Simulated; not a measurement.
The system is GeSe.

```
Se Ge
1.0
    10.79000    0.00000    0.00000
     0.00000    3.82000    0.00000
     0.00000    0.00000    4.38000
Se Ge
4 4
Direct
  0.14800 0.25000 0.50300
  0.64800 0.25000 0.99700
  0.35200 0.75000 0.00300
  0.85200 0.75000 0.49700
  0.87900 0.25000 0.10600
  0.37900 0.25000 0.39400
  0.62100 0.75000 0.60600
  0.12100 0.75000 0.89400
```

Base run:

- Program: an electronic-structure code
- Functional: PBEsol
- Potentials or basis: built-in PAW
- Cutoff: 420 eV (not typed: the program's choice for these potentials)
- k mesh: 3 × 7 × 6
- Occupations: fermi-dirac, width 0.05 eV
- Spin: no spin polarisation

Its results: band gap on the k mesh 0.58 eV, indirect (least direct gap 0.68 eV); pressure -0.1 GPa; largest force 0.200 eV/Å.

Task: The run is repeated on the same cell with these changes: functional from PBEsol to PBE; k mesh from 3 × 7 × 6 to 1 × 3 × 2. What comes out?

Result: Band gap on the k mesh 0.70 eV, direct; pressure 3.9 GPa; largest force 0.268 eV/Å.

Several settings changed at once, so the effect can't be laid on one alone.

Caveats: some runs use coarse meshes; the PAW data sets come from PBE, with cores solved anew for the run's functional, which leaves a small shift of forces and pressure (some runs); odd divisions of the mesh miss points on the zone boundary, where band edges often lie, so the gap on the mesh can be too wide (some runs).

Wall times with 8 atoms in the input: PBE single point, 2.3 s; PBEsol band structure, 70 s. They ran on 2 threads of Arm Neoverse V1. Launch command: `dft run input.yaml --threads 2 --pin off --max-ram 5120MiB --backend cpu --events-out ev --progress --plain --runs-dir out`. Each time covers all that its run computed. The hosts were shared with other jobs. The program was a development build.
